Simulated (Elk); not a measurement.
MnRh (Pm-3m); free moments.

```
Mn Rh
1.0
     3.04400    0.00000    0.00000
     0.00000    3.04400    0.00000
     0.00000    0.00000    3.04400
Mn Rh
1 1
Direct
  0.00000 0.00000 0.00000
  0.50000 0.50000 0.50000
```

The geometry is a structure as deposited in COD, held fixed and not relaxed.

Functional, mesh and filling: PBE, 13×13×13 k mesh, Fermi–Dirac smearing of 0.05 eV. Elk is version 11.2.3 with local patches, all-electron APW+lo. Site moments are integrated in spheres about the atoms. Seed fields start moments on Mn1↑, Rh2↑.

The self-consistent cycle went as follows.

```json
{"loop": "1", "E − E(final) (meV)": "4525.38", "RMS change of the potential (Ha)": "–", "|moment| (μB)": "4.1273"}
{"loop": "2", "E − E(final) (meV)": "-6272.45", "RMS change of the potential (Ha)": "2.8e+00", "|moment| (μB)": "4.1743"}
{"loop": "3", "E − E(final) (meV)": "-8057.94", "RMS change of the potential (Ha)": "2.8e+00", "|moment| (μB)": "4.0292"}
{"loop": "4", "E − E(final) (meV)": "-15471.69", "RMS change of the potential (Ha)": "2.6e+00", "|moment| (μB)": "3.9588"}
{"loop": "5", "E − E(final) (meV)": "-61075.60", "RMS change of the potential (Ha)": "1.6e+00", "|moment| (μB)": "3.4494"}
{"loop": "6", "E − E(final) (meV)": "-37021.69", "RMS change of the potential (Ha)": "5.9e-01", "|moment| (μB)": "3.2745"}
{"loop": "7", "E − E(final) (meV)": "-10936.03", "RMS change of the potential (Ha)": "2.1e-02", "|moment| (μB)": "3.4374"}
{"loop": "8", "E − E(final) (meV)": "712.99", "RMS change of the potential (Ha)": "6.6e-03", "|moment| (μB)": "3.8069"}
{"loop": "9", "E − E(final) (meV)": "-280.13", "RMS change of the potential (Ha)": "6.6e-03", "|moment| (μB)": "3.9532"}
{"loop": "10", "E − E(final) (meV)": "-1945.37", "RMS change of the potential (Ha)": "3.1e-03", "|moment| (μB)": "3.9819"}
{"loop": "11", "E − E(final) (meV)": "-1559.31", "RMS change of the potential (Ha)": "2.0e-03", "|moment| (μB)": "4.0638"}
{"loop": "12", "E − E(final) (meV)": "-374.44", "RMS change of the potential (Ha)": "1.7e-03", "|moment| (μB)": "4.0957"}
{"loop": "13", "E − E(final) (meV)": "110.81", "RMS change of the potential (Ha)": "5.8e-04", "|moment| (μB)": "4.0951"}
{"loop": "14", "E − E(final) (meV)": "-135.24", "RMS change of the potential (Ha)": "2.8e-04", "|moment| (μB)": "4.0958"}
{"loop": "15", "E − E(final) (meV)": "0.27", "RMS change of the potential (Ha)": "3.4e-04", "|moment| (μB)": "4.0955"}
{"loop": "16", "E − E(final) (meV)": "-0.91", "RMS change of the potential (Ha)": "7.5e-05", "|moment| (μB)": "4.0954"}
{"loop": "17", "E − E(final) (meV)": "-10.64", "RMS change of the potential (Ha)": "3.9e-05", "|moment| (μB)": "4.0955"}
{"loop": "18", "E − E(final) (meV)": "-12.64", "RMS change of the potential (Ha)": "1.7e-05", "|moment| (μB)": "4.0954"}
{"loop": "19", "E − E(final) (meV)": "-4.27", "RMS change of the potential (Ha)": "4.2e-06", "|moment| (μB)": "4.0952"}
{"loop": "20", "E − E(final) (meV)": "-0.51", "RMS change of the potential (Ha)": "1.5e-06", "|moment| (μB)": "4.0952"}
{"loop": "21", "E − E(final) (meV)": "-0.54", "RMS change of the potential (Ha)": "1.0e-06", "|moment| (μB)": "4.0952"}
{"loop": "22", "E − E(final) (meV)": "0.23", "RMS change of the potential (Ha)": "5.9e-07", "|moment| (μB)": "4.0952"}
{"loop": "23", "E − E(final) (meV)": "-0.07", "RMS change of the potential (Ha)": "2.7e-07", "|moment| (μB)": "4.0952"}
{"loop": "24", "E − E(final) (meV)": "0.00", "RMS change of the potential (Ha)": "–", "|moment| (μB)": "4.0952"}
```

Site moments (μB): Mn1 3.45, Rh2 0.52. Cell moment 4.10 μB.

Elk makes no search for lower states. None of this fixes the real material's magnetic order: only patterns that fit the cell were computed, at zero temperature, with a functional that can overstate moments.

Time and hardware: the Elk run behind this (2 atoms in its input) took 3.6 min (wall time) on one thread of Arm Neoverse N1. Launch command: `OMP_NUM_THREADS=1 elk`. The host was shared with other jobs, which can slow a run.
